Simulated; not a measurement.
PIr2:

```xyz
3
Lattice="0.0000 2.7675 2.7675 2.7675 0.0000 2.7675 2.7675 2.7675 0.0000" Properties=species:S:1:pos:R:3 pbc="T T T"
Ir    4.1513    4.1513    4.1513
Ir    1.3838    1.3838    1.3838
P     0.0000    0.0000    0.0000
```

Base run:

| Property | Result |
| --- | --- |
| Program | unnamed code |
| Functional | PBE |
| Potentials or basis | built-in PAW |
| Cutoff | 420 eV (not typed: the program's choice for these potentials) |
| k mesh | 8 × 8 × 8 |
| Occupations | gaussian, width 0.1 eV |
| Spin | no spin polarisation |

Its results: band gap on the k mesh none (metal or under the smearing width); pressure 8.2 GPa.

Question: The run is repeated on the same cell with these changes: functional from PBE to PBEsol; occupations from gaussian, width 0.1 eV to gaussian, width 0.05 eV. What comes out?

Answer: Band gap on the k mesh none (metal or under the smearing width); pressure -0.3 GPa.

Caveats: the PAW data sets come from PBE, with cores solved anew for the run's functional, which leaves a small shift of forces and pressure (some runs).

Wall times with 3 atoms in the input: PBE single point, 0.67 s; PBEsol single point, 0.7 s. They ran on 2 threads of Intel Xeon Platinum 8488C (Sapphire Rapids). The times give a sense of scale, and aren't a controlled comparison. The hosts were shared with other jobs. The program was a development build.
